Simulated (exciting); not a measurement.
Input of an exciting sodium run:

Contents of input.xml:

```xml
<input>
  <title>TmSb</title>
  <structure speciespath="./" tshift="false">
    <crystal scale="1.88972612463">
      <basevect>0.000000000000 3.052700000000 3.052700000000</basevect>
      <basevect>3.052700000000 0.000000000000 3.052700000000</basevect>
      <basevect>3.052700000000 3.052700000000 0.000000000000</basevect>
    </crystal>
    <species speciesfile="Tm.xml" rmt="2.3">
      <atom coord="0.500000000000 0.500000000000 0.500000000000" bfcmt="0 0 -8"/>
    </species>
    <species speciesfile="Sb.xml" rmt="2.3">
      <atom coord="0.000000000000 0.000000000000 0.000000000000" bfcmt="0 0 0"/>
    </species>
  </structure>
  <groundstate do="fromscratch" ngridk="5 5 5" rgkmax="8.5" gmaxvr="14" lmaxapw="10" lmaxmat="10" lmaxvr="8" stype="Fermi Dirac" swidth="0.00367493" nempty="26" ValenceRelativity="iora*" epsengy="1e-05" epspot="1e-05" maxscl="90" outputlevel="high">
    <libxc exchange="XC_LDA_X" correlation="XC_LDA_C_VWN"/>
    <spin reducebf="0.5"/>
  </groundstate>
  <properties>
    <dos nwdos="300" winddos="-0.8 0.6" inttype="tetra" ngrdos="100" nsmdos="1" lmirep="true"/>
    <TSvdW/>
  </properties>
</input>
```

Potentials or basis: all-electron LAPW+lo, shipped species files, valence relativity iora*.

Run with:

```console
$ OMP_NUM_THREADS=1 exciting_smp
```

Q: Estimate the band gap on the k mesh.

A: None (metal or under the smearing width).

Q: What does it give for the site moments?

A: Tm +1.37; Sb +0.00 μB.

Caveat: the magnetic or orbital state may not be the lowest; spin-orbit coupling is left out, which moves the levels of the heavy elements; without U or exact exchange the f levels are misplaced, which can close gaps and shift moments and volumes. The state reached can hang on the start; a lower one may exist.

The exciting run behind this (2 atoms in its input) needed 4.1 min on one thread of Arm Neoverse V1. The host was shared with other jobs, which can slow a run.
